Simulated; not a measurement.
# SrCoO3 (Pm-3m): electronic heat capacity from the density of states

The calculation used DFT PBE, scalar-relativistic, plane waves, PAW.

Cutoff 420 eV; k points 10×10×10 on the computed 5-atom cell (Γ-centred); Gaussian smearing, width 0.10 eV; collinear spin from starting moments 0 1.96 0.19 0.19 0.19 μB.

Relaxed cell: Pm-3m, a = 3.829 Å, b = 3.829 Å, c = 3.829 Å, α = 90.00°, β = 90.00°, γ = 90.00°, 5 atoms in the primitive cell. Whether it is the stable form of this composition wasn't checked.

The density of states at the Fermi level is 3.111 states/eV in the cell of 5 atoms (1 formula unit; both spins, tetrahedra on a 15×15×15 mesh). The run ends with a moment of 2.49 μB a cell (largest on a site 1.78 μB), and the figure is for this state; a paramagnetic sample can have a quite different one. Another magnetic order, if the compound takes it, can change N(E_F) and the shape of the cell a good deal, and may open a gap, where γ is close to zero.

Question: What Sommerfeld coefficient does this give?

Answer: Per formula unit N(E_F) = 3.111 states/eV. γ = (π²/3) k_B² N(E_F) N_A = 2.357 mJ/(mol K²) per state/eV, so γ = 7.3 mJ/(mol K²), a mole of formula units. This is the bare band result: a measured γ of the same phase and magnetic order is as a rule larger by a factor 1 + λ from phonons and spin fluctuations. N(E_F) at one energy is sensitive to the mesh where the density of states has sharp peaks.

The cell holds one magnetic atom, so it can only be ferromagnetic; an antiferromagnetic order may lie lower.

Only this magnetic start was tried.

Symmetry holds off the tilts and polar distortions that many cubic perovskites undergo.

Cost: 1 run of about 0.68 core-minutes, on Intel Xeon 6975P-C (Granite Rapids) (shared hosts).